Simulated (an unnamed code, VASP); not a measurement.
# Te2Mo: VASP beside the unnamed code

Wanted: the spread between two codes on one cell, functional and k mesh. The cell is taken from a series of runs on this material, whose earlier steps may have relaxed, scaled, displaced or heated it; both programs get it as it stands.

Method: plane waves, with VASP 6.6.1 beside it; PBEsol, spin-orbit coupling, in the unnamed code.

### 1. The starting structure

The cell holds 9 atoms: 6 Te and 3 Mo. Cell: a = 3.438 Å, b = 3.438 Å, c = 57.100 Å, α = 90.0°, β = 90.0°, γ = 120.0°. It derives from Te2Mo. Vacuum lies along c.

Structure file:

```xyz
9
Lattice="3.4376 0.0000 0.0000 -1.7188 2.9770 0.0000 0.0000 0.0000 57.1000" Properties=species:S:1:pos:R:3
Te    0.0000    1.9847   20.0685
Te    0.0000    1.9847   23.7017
Te    1.7188    0.9923   26.7357
Te    1.7188    0.9923   30.3643
Te    0.0000    1.9847   33.3983
Te    0.0000    1.9847   37.0315
Mo    1.7188    0.9923   21.8831
Mo    0.0000    1.9847   28.5500
Mo    1.7188    0.9923   35.2169
```

### 2. VASP: single point, PBEsol, spin-orbit coupling

With cell and atoms fixed, the geometry can't cause a difference; cores, projectors, grids and the points listed under the comparison can.

Lines of VASP's logs that name or quote its potential files are left out.

INCAR

```
SYSTEM = Te2Mo
PREC = Accurate
ENCUT = 400
EDIFF = 1E-06
NELM = 200
ISMEAR = -1
SIGMA = 0.02
LREAL = .FALSE.
ALGO = Normal
GGA = PS
LNONCOLLINEAR = .TRUE.
MAGMOM = 0 0 0 0 0 0 0 0 0 0 0 0 0 0 0 0 0 0 0 0 0 0 0 0 0 0 0
NBANDS = 96
GGA_COMPAT = .FALSE.
LASPH = .TRUE.
LSORBIT = .TRUE.
LMAXMIX = 4
LORBIT = 11
LWAVE = .FALSE.
LCHARG = .FALSE.
ISIF = 2
LDIPOL = .TRUE.
IDIPOL = 3
DIPOL = 0.5 0.5 0.5
LVHAR = .TRUE.
EFERMI = MIDGAP
NELMDL = -8
KPAR = 2
```

POSCAR

```
Te2Mo
1.0
    3.4375629515      0.0000000000      0.0000000000
   -1.7187814758      2.9770168431      0.0000000000
    0.0000000000      0.0000000000     57.1000000000
Te Mo
6 3
Direct
    0.3333333334      0.6666666666      0.3514616188
    0.3333333334      0.6666666666      0.4150906190
    0.6666666667      0.3333333333      0.4682266718
    0.6666666667      0.3333333333      0.5317733282
    0.3333333334      0.6666666666      0.5849093810
    0.3333333334      0.6666666666      0.6485383812
    0.6666666667      0.3333333333      0.3832417998
    0.3333333334      0.6666666666      0.5000000000
    0.6666666667      0.3333333333      0.6167582002
```

KPOINTS

```
Automatic mesh
0
Gamma
6 6 1
0 0 0
```

Potentials, in the order of the species: Te and Mo_sv (PBE family, release 64).

Launch:

```console
mpirun -np 2 vasp_ncl
```

Numbers of over 12 decimals in the logs are rounded to 6 here.

The log of the run:

```text
[banner, memory and clock lines left out]
running    2 mpi-ranks, on    1 nodes
 distrk:  each k-point on    1 cores,    2 groups
 distr:  one band on    1 cores,    1 groups

 POSCAR found type information on POSCAR TeMo
 POSCAR found :  2 types and       9 ions
|                                                                             |
|               ----> ADVICE to this user running VASP <----                  |
|                                                                             |
|     You enforced a specific xc type in the INCAR file but a different       |
|     [... a line on the potential file left out ...]
|     I HOPE YOU KNOW WHAT YOU ARE DOING!                                     |
|                                                                             |

 LDA part: xc-table for (Slater+PW92), standard interpolation
|                                                                             |
|           W    W    AA    RRRRR   N    N  II  N    N   GGGG   !!!           |
|           W    W   A  A   R    R  NN   N  II  NN   N  G    G  !!!           |
|           W    W  A    A  R    R  N N  N  II  N N  N  G       !!!           |
|           W WW W  AAAAAA  RRRRR   N  N N  II  N  N N  G  GGG   !            |
|           WW  WW  A    A  R   R   N   NN  II  N   NN  G    G                |
|           W    W  A    A  R    R  N    N  II  N    N   GGGG   !!!           |
|                                                                             |
|     One of the lattice vectors is very long (>50 A), but AMIN is rather     |
|     large. This can spoil convergence since charge sloshing might occur     |
|     along the long lattice vector. If problems with convergence are         |
|     observed, try to decrease AMIN to a smaller value (e.g. 0.01).          |
|     Note: This warning only applies if the self-consistency cycle is        |
|     used.                                                                   |
|                                                                             |

 POSCAR, INCAR and KPOINTS ok, starting setup
 FFT: planning ... GRIDC
 FFT: planning ... GRID_SOFT
 FFT: planning ... GRID
 WAVECAR not read
 entering main loop
       N       E                     dE             d eps       ncg     rms          rms(c)
DAV:   1     0.556457112617E+03    0.55646E+03   -0.33629E+04  2432   0.105E+03
DAV:   2    -0.115874409620E+02   -0.56804E+03   -0.55301E+03  2440   0.267E+02
DAV:   3    -0.594781198019E+02   -0.47891E+02   -0.46803E+02  2312   0.683E+01
DAV:   4    -0.618505552701E+02   -0.23724E+01   -0.23379E+01  2680   0.139E+01
DAV:   5    -0.619135952624E+02   -0.63040E-01   -0.62657E-01  2680   0.243E+00
DAV:   6    -0.619153377780E+02   -0.17425E-02   -0.17396E-02  2688   0.386E-01
DAV:   7    -0.619153897027E+02   -0.51925E-04   -0.51877E-04  2696   0.678E-02
DAV:   8    -0.619153920341E+02   -0.23314E-05   -0.23298E-05  2440   0.120E-02    0.314E+01
DAV:   9    -0.604321495550E+02    0.14832E+01   -0.89338E+00  2152   0.137E+01    0.124E+01
DAV:  10    -0.602700651947E+02    0.16208E+00   -0.60787E+00  2152   0.993E+00    0.825E+00
DAV:  11    -0.597651126751E+02    0.50495E+00   -0.17515E+00  2240   0.576E+00    0.504E+00
DAV:  12    -0.597692486821E+02   -0.41360E-02   -0.21209E-01  2248   0.159E+00    0.183E+00
DAV:  13    -0.597630241137E+02    0.62246E-02   -0.11584E-02  2368   0.536E-01    0.116E+00
DAV:  14    -0.597623097121E+02    0.71440E-03   -0.18684E-03  2480   0.200E-01    0.679E-01
[...]
DAV:  24    -0.597618683056E+02   -0.28506E-04   -0.85312E-07  1600   0.178E-03    0.672E-03
DAV:  25    -0.597619174463E+02   -0.49141E-04   -0.19944E-06  1568   0.308E-03    0.251E-03
DAV:  26    -0.597619267257E+02   -0.92794E-05   -0.17855E-07  1392   0.106E-03    0.312E-03
DAV:  27    -0.597619288842E+02   -0.21586E-05   -0.18446E-08  1128   0.522E-04    0.183E-03
DAV:  28    -0.597619383004E+02   -0.94162E-05   -0.79466E-08  1264   0.800E-04    0.721E-04
DAV:  29    -0.597619421442E+02   -0.38439E-05   -0.40506E-08  1224   0.462E-04    0.545E-04
DAV:  30    -0.597619435373E+02   -0.13930E-05   -0.27529E-09  1160   0.235E-04    0.132E-04
DAV:  31    -0.597619442214E+02   -0.68414E-06    0.22917E-09  1128   0.167E-04
   1 F= -.59761944E+02 E0= -.59761944E+02  d E =-.668213E-08  mag=     0.0000     0.0000    -0.0000
```

Hardware: 2 MPI ranks of AMD EPYC 9R45 (Zen 5), shared host.

From OUTCAR (step 2):

```text
ion  position               nearest neighbor table
   1  0.333  0.667  0.351-   7 2.69   7 2.69   7 2.69   2 3.63
   2  0.333  0.667  0.415-   7 2.69   7 2.69   7 2.69   3 3.63   3 3.63   3 3.63   1 3.63
   3  0.667  0.333  0.468-   8 2.69   8 2.69   8 2.69   2 3.63   2 3.63   2 3.63   4 3.63
   4  0.667  0.333  0.532-   8 2.69   8 2.69   8 2.69   5 3.63   5 3.63   5 3.63   3 3.63
   5  0.333  0.667  0.585-   9 2.69   9 2.69   9 2.69   4 3.63   4 3.63   4 3.63   6 3.63
   6  0.333  0.667  0.649-   9 2.69   9 2.69   9 2.69   5 3.63
   7  0.667  0.333  0.383-   1 2.69   1 2.69   1 2.69   2 2.69   2 2.69   2 2.69
   8  0.333  0.667  0.500-   3 2.69   4 2.69   3 2.69   4 2.69   3 2.69   4 2.69
   9  0.667  0.333  0.617-   6 2.69   6 2.69   6 2.69   5 2.69   5 2.69   5 2.69

  LATTYP: Found a hexagonal cell.
 ALAT       =     3.4375629515
 C/A-ratio  =    16.6106048982

 Subroutine GETGRP returns: Found 12 space group operations
 (whereof 12 operations were pure point group operations)

The static configuration has the point symmetry D_3h.

 Found     10 irreducible k-points:

   k-points           NKPTS =     10   k-points in BZ     NKDIM =     10   number of bands    NBANDS=     96

   dimension x,y,z NGX =    24 NGY =   24 NGZ =  378
   dimension x,y,z NGXF=    48 NGYF=   48 NGZF=  756

   ENCUT  =  400.0 eV  29.40 Ry    5.42 a.u.   5.61  5.61 93.12*2*pi/ulx,y,z

   NELECT =      78.0000    total number of electrons

 k-points in reciprocal lattice and weights: Automatic mesh
   0.00000000  0.00000000  0.00000000       0.028
   0.16666667 -0.00000000  0.00000000       0.083
  -0.16666667  0.00000000  0.00000000       0.083
   0.33333333 -0.00000000  0.00000000       0.083
  -0.33333333  0.00000000  0.00000000       0.083
   0.50000000 -0.00000000  0.00000000       0.083
   0.16666667  0.16666667  0.00000000       0.167
   0.33333333  0.16666667  0.00000000       0.167
  -0.33333333 -0.16666667  0.00000000       0.167
   0.33333333  0.33333333  0.00000000       0.056

 dipolmoment           0.000000      0.000000     -0.000000 electrons x Angstroem

 average (electrostatic) potential at core
       1 -93.8223       2 -93.8544       3 -93.8649       4 -93.8649       5 -93.8544
       6 -93.8223       7 -81.0156       8 -81.0116       9 -81.0156

 E-fermi :   0.6650

 k-point     1 :       0.0000    0.0000    0.0000
  band No.  band energies     occupation
    ...
     74      -0.6153      1.00000
     75       0.3191      1.00000
     76       0.3191      1.00000
     77       0.3492      1.00000
     78       0.3492      1.00000
     79       2.9633      0.00000
     80       2.9633      0.00000
     81       3.0338      0.00000
     82       3.0338      0.00000
     83       3.1658      0.00000
    ...

 k-point     2 :       0.1667   -0.0000    0.0000
  band No.  band energies     occupation
    ...
     74      -0.6570      1.00000
     75      -0.1793      1.00000
     76      -0.1793      1.00000
     77      -0.0294      1.00000
     78      -0.0294      1.00000
     79       2.1079      0.00000
     80       2.1079      0.00000
     81       2.1820      0.00000
     82       2.1820      0.00000
     83       2.2854      0.00000
    ...

 k-point     3 :      -0.1667    0.0000    0.0000
  band No.  band energies     occupation
    ...
     74      -0.6570      1.00000
     75      -0.1793      1.00000
     76      -0.1793      1.00000
     77      -0.0294      1.00000
     78      -0.0294      1.00000
     79       2.1079      0.00000
     80       2.1079      0.00000
     81       2.1820      0.00000
     82       2.1820      0.00000
     83       2.2854      0.00000
    ...

  Total        4.6438389      4.6438389      3.8324301     -0.0000000      0.0000000      0.0000000
  in kB       12.7326754     12.7326754     10.5079202     -0.0000000      0.0000000      0.0000000
  external PRESSURE =      11.9910904 kB  Pullay stress =       0.0000000 kB

  energy-cutoff  :      400.00
  volume of cell :      584.34
      direct lattice vectors                 reciprocal lattice vectors
     3.437562951  0.000000000  0.000000000     0.290903764  0.167953366  0.000000000
    -1.718781476  2.977016843  0.000000000     0.000000000  0.335906732  0.000000000
     0.000000000  0.000000000 57.100000000     0.000000000  0.000000000  0.017513135

 POSITION                                       TOTAL-FORCE (eV/Angst)
 -----------------------------------------------------------------------------------
      0.00000      1.98468     20.06846         0.000000     -0.000000     -0.168505
      0.00000      1.98468     23.70167         0.000000      0.000000      0.005241
      1.71878      0.99234     26.73574        -0.000000     -0.000000     -0.040917
      1.71878      0.99234     30.36426        -0.000000     -0.000000      0.040917
      0.00000      1.98468     33.39833         0.000000     -0.000000     -0.005241
      0.00000      1.98468     37.03154         0.000000     -0.000000      0.168505
      1.71878      0.99234     21.88311         0.000000      0.000000     -0.088541
      0.00000      1.98468     28.55000        -0.000000      0.000000     -0.000000
      1.71878      0.99234     35.21689         0.000000     -0.000000      0.088541
 -----------------------------------------------------------------------------------
    total drift:                               -0.000002      0.000001      0.000000

  FREE ENERGIE OF THE ION-ELECTRON SYSTEM (eV)
  ---------------------------------------------------
  free  energy   TOTEN  =       -59.7619442214 eV

  energy  without entropy=      -59.7619442148  energy(sigma->0) =      -59.76194422

 vacuum level on the upper side and lower side of the slab         4.900         4.900

 Spin-Orbit-Coupling matrix elements
 Ion:    1  E_soc:     -0.1977098
 Ion:    2  E_soc:     -0.1998015
 Ion:    3  E_soc:     -0.1999931
 Ion:    4  E_soc:     -0.1999931
 Ion:    5  E_soc:     -0.1998015
 Ion:    6  E_soc:     -0.1977098
 Ion:    7  E_soc:     -0.2050237
 Ion:    8  E_soc:     -0.2054849
 Ion:    9  E_soc:     -0.2050237

 total charge
# of ion       s       p       d       tot
------------------------------------------
    1        1.385   1.995   0.068   3.448
    2        1.388   1.985   0.075   3.448
    3        1.388   1.985   0.075   3.448
    4        1.388   1.985   0.075   3.448
    5        1.388   1.985   0.075   3.448
    6        1.385   1.995   0.068   3.448
    7        2.262   6.160   4.043  12.466
    8        2.263   6.160   4.049  12.472
    9        2.262   6.160   4.043  12.466
--------------------------------------------------
tot         15.109  30.410  12.572  58.091

 magnetization (x)
# of ion       s       p       d       tot
------------------------------------------
    1        0.000   0.000   0.000   0.000
    2       -0.000  -0.000   0.000  -0.000
    3        0.000   0.000   0.000   0.000
    4       -0.000   0.000   0.000   0.000
    5        0.000   0.000   0.000   0.000
    6       -0.000   0.000   0.000  -0.000
    7        0.000   0.000   0.000   0.000
    8        0.000   0.000  -0.000  -0.000
    9        0.000  -0.000   0.000  -0.000
--------------------------------------------------
tot          0.000   0.000  -0.000   0.000

 magnetization (y)
# of ion       s       p       d       tot
------------------------------------------
    1       -0.000   0.000   0.000  -0.000
    2        0.000   0.000   0.000   0.000
    3        0.000  -0.000   0.000  -0.000
    4        0.000   0.000   0.000   0.000
    5       -0.000  -0.000  -0.000  -0.000
    6        0.000   0.000   0.000   0.000
    7        0.000  -0.000  -0.000  -0.000
    8        0.000  -0.000   0.000   0.000
    9       -0.000   0.000   0.000   0.000
--------------------------------------------------
tot         -0.000  -0.000   0.000  -0.000

 magnetization (z)
# of ion       s       p       d       tot
------------------------------------------
    1        0.000   0.000  -0.000   0.000
    2        0.000  -0.000   0.000  -0.000
    3       -0.000   0.000   0.000   0.000
    4       -0.000   0.000   0.000   0.000
    5        0.000  -0.000  -0.000  -0.000
    6        0.000   0.000  -0.000   0.000
    7       -0.000   0.000  -0.000  -0.000
    8        0.000  -0.000   0.000   0.000
    9       -0.000   0.000  -0.000  -0.000
--------------------------------------------------
tot          0.000  -0.000  -0.000  -0.000

[... 3 further parts left out ...]
```

This run has no spin polarisation, so a moment on Mo, if there is one, isn't seen. The gap is read on the k-mesh alone, so it is an upper bound where the band edges lie off the mesh.

[end of part 1 of 2]

[Lines on the potential files, build, host, timing and source positions are cut from VASP's logs without a mark.]

[Logs are printed without paths, hosts, clocks, repeated set-up lines and the standing remarks that a program may print on its own settings, such as how far it seeks lower states.]

[Hosts, paths, dates, database ids (printed as entryN), source tags and the programs' standing remarks are cut or masked in the printed files.]

[VASP runs that did not converge can be left out without a line of their own.]
